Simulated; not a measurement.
**Gd2SO2 (Ce2O2S-type structure)**

**What was measured.** A measured cell of trigonal Gd2SO2 (space group P-3m1) at 293 K, from the Crystallography Open Database (2022, doi:10.1021/acs.chemmater.1c04105), has a, c = 3.853, 6.666 Å and 17.15 Å³/atom.

Method: r²SCAN, scalar-relativistic; collinear spin; PAW, 500 eV, 8×8×4 k-mesh, Gaussian smearing of 0.05 eV; PAW files: the program's generated set soft_2.

```cif
data_structure
_symmetry_space_group_name_H-M 'P 1'
_symmetry_Int_Tables_number 1
_cell_length_a 3.8538
_cell_length_b 3.8538
_cell_length_c 6.6701
_cell_angle_alpha 90.000
_cell_angle_beta 90.000
_cell_angle_gamma 120.000
_cell_volume 85.79
loop_
_atom_site_label
_atom_site_type_symbol
_atom_site_fract_x
_atom_site_fract_y
_atom_site_fract_z
_atom_site_occupancy
Gd1 Gd 0.33333 0.66667 0.28166 1
Gd2 Gd 0.66667 0.33333 0.71834 1
O1 O 0.33333 0.66667 0.62874 1
O2 O 0.66667 0.33333 0.37126 1
S1 S 0.00000 0.00000 0.00000 1
```

The start was a prototype's sites filled with these elements; the Crystallography Open Database holds the compound in this structure.

Magnetic state: ferromagnetic, site spin moments Gd 6.86 μB.

The cell above was scaled in volume, and shape and atoms were relaxed at each volume within its symmetry. Energies are counted from the cell above.

The cell is relaxed to zero pressure at this level.

| V (Å³/atom) | ΔE (meV/atom) | P (GPa) | gap on the mesh (eV) | largest moment (μB) |
| --- | --- | --- | --- | --- |
| 16.47 | ? | ? | ? | ? |
| 16.81 | 2.7 | 2.5 | 3.01 | 6.85 |
| 17.16 | 0.0 | 0.0 | 2.97 | 6.86 |
| 17.50 | 2.5 | -2.3 | 2.92 | 6.87 |
| 17.84 | 9.7 | -4.4 | 2.87 | 6.87 |
| 18.36 | 28.3 | -7.1 | 2.79 | 6.88 |

(1) Fill in the withheld row.

(2) What do the points give for the equilibrium volume, the bulk modulus and its pressure derivative (third-order Birch–Murnaghan)?

Answers:

(1) ΔE (meV/atom): 11.1, P (GPa): 5.4, gap on the mesh (eV): 3.04, largest moment (μB): 6.85.

(2) V0 = 17.16 Å³/atom, B0 = 121 GPa, B0′ = 4.4.

B0·V0 = 121.3 GPa × 17.16 Å³ = 12.99 eV/atom sets the scale: near the minimum ΔE ≈ ½ B0 V0 x², with x = V/V0 − 1, and a pressure of 1.2 GPa squeezes the volume by about 1 %. At the ends of the curve: x = −4.0 % predicts 10.3 meV/atom and the run gives 11.1; x = +7.0 % predicts 31.9 meV/atom and the run gives 28.3. The lopsidedness is anharmonic: atoms resist being pushed together more than being pulled apart.

**Comparison.** The computed cell (3.854, 6.670 Å, 17.16 Å³/atom) differs from the database's by +0.1 % in volume, about +0.0 % in length. Agreement this close is partly luck: the calculation is for a static lattice, the crystal has zero-point motion and thermal expansion.

Semilocal functionals without a U place occupied f levels too high and empty ones too low, so gaps that touch them come out too small. Scalar-relativistic only: spin–orbit splittings of the heavy atoms' levels are missing. The run wasn't fully tested for a lower electronic state. Site moments are of spin, integrated over atomic spheres.

Cost: 6 of the runs behind this (inputs of 5 atoms) needed 56 to 89 s of wall time each (median 84 s), on 4 threads of Arm Neoverse V1. Launch command: `dft run input.yaml --threads 4 --pin off --max-ram 8192MiB --backend cpu --events-out ev --progress --plain --runs-dir out`. The hosts were shared, so the times are rough. The program was a development build.
